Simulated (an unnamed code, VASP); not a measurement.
## Two plane-wave programs on NbH2

File INCAR:

```
ALGO     = Fast           # electronic algorithm
EDIFF    = 1E-6           # SCF threshold, eV
EDIFFG   = -0.005         # ionic threshold
ENCUT    = 600            # plane-wave cutoff, eV
GGA      = PE             # functional
IBRION   = 2              # ionic algorithm
ISIF     = 3              # what is computed and relaxed
ISMEAR   = 0              # smearing method
IVDW     = 12             # dispersion correction
LASPH    = True           # aspherical terms in the spheres
LCHARG   = False          # write CHGCAR
LREAL    = False          # projectors in reciprocal space
LWAVE    = False          # write WAVECAR
NELM     = 60             # most SCF steps
NSW      = 70             # ionic steps
PREC     = Accurate       # precision mode
SIGMA    = 0.1            # smearing width, eV
```

File KPOINTS:

```
k-points
0
Gamma
  16 16 16
```

POSCAR

```
NbH2
1.0
    0.0000000000      2.2799277583      2.2799277583
    2.2799277583      0.0000000000      2.2799277583
    2.2799277583      2.2799277583      0.0000000000
Nb H
1 2
Direct
    0.0000000000      0.0000000000      0.0000000000
    0.2500000000      0.2500000000      0.2500000000
    0.7500000000      0.7500000000      0.7500000000
```

Input for the unnamed code:

```yaml
crystal:
  lattice:
    - [0.0, 2.2799277583, 2.2799277583]
    - [2.2799277583, 0.0, 2.2799277583]
    - [2.2799277583, 2.2799277583, 0.0]
  atoms:
    - { symbol: Nb, position: [0.0, 0.0, 0.0] }
    - { symbol: H, position: [0.25, 0.25, 0.25] }
    - { symbol: H, position: [0.75, 0.75, 0.75] }
basis:
  ecutwfc: 420
kpoints:
  mp_grid: { grid: [16, 16, 16] }
hamiltonian:
  xc: pbe
  dispersion: d3bj
scf:
  occupations: { method: gaussian, width: 0.1 }
output:
  forces: true
  stress: true
  eigenvalues: true
relax:
  adjacent_minimum: "off"
  f_tol: 0.005
  max_steps: 50
  cell: { stress_tol: 0.05 }
```

Alike in both runs: task relaxation of cell and atoms; functional PBE; dispersion D3(BJ); k mesh 16 × 16 × 16; occupations gaussian, width 0.1 eV; no spin polarisation.

|  | VASP | unnamed code |
| --- | --- | --- |
| version | VASP 6.6.1 | unnamed code |
| potentials or method | VASP PAW PBE potentials, release 64 (Nb_sv, H) | scalar-relativistic, plane waves, PAW |
| plane-wave cutoff (eV) | 600 | 420 |
| valence electrons in the cell | 15 | 15 |

The unnamed code gave:

* gap on the k mesh at the Fermi level, each at its own relaxed structure (eV): none
* relaxed volume (Å³/atom): 7.62
* relaxed cell length with the largest relative difference (Å): 3.186
* energy change over the relaxation (meV/atom): -6

Question: Estimate VASP's values.

Answer: gap on the k mesh at the Fermi level, each at its own relaxed structure (eV): none; relaxed volume (Å³/atom): 7.61; relaxed cell length with the largest relative difference (Å): 3.184; energy change over the relaxation (meV/atom): -6.

A gap of «none» marks a metal or a gap that the smearing closes.

Caveats: pairwise dispersion overbinds metals, which lowers pressure and volume.

Cost of the runs:

|  | unnamed code | VASP |
| --- | --- | --- |
| wall time | 11 s | not given |
| run on | 1 thread | 1 core |
| processor | AMD EPYC 7R43 (Zen 3) | Intel Xeon 6975P-C (Granite Rapids) |
| launch command | `dft run input.yaml --threads 1 --pin off --max-ram 2560MiB --backend cpu --events-out ev --progress --plain --runs-dir out` | `mpirun -np 1 vasp_std > vasp.out` |

Each run was timed once on a host shared with other jobs, which can slow it. The unnamed code's time covers its whole relaxation, of 5 steps. The unnamed code was a development build.
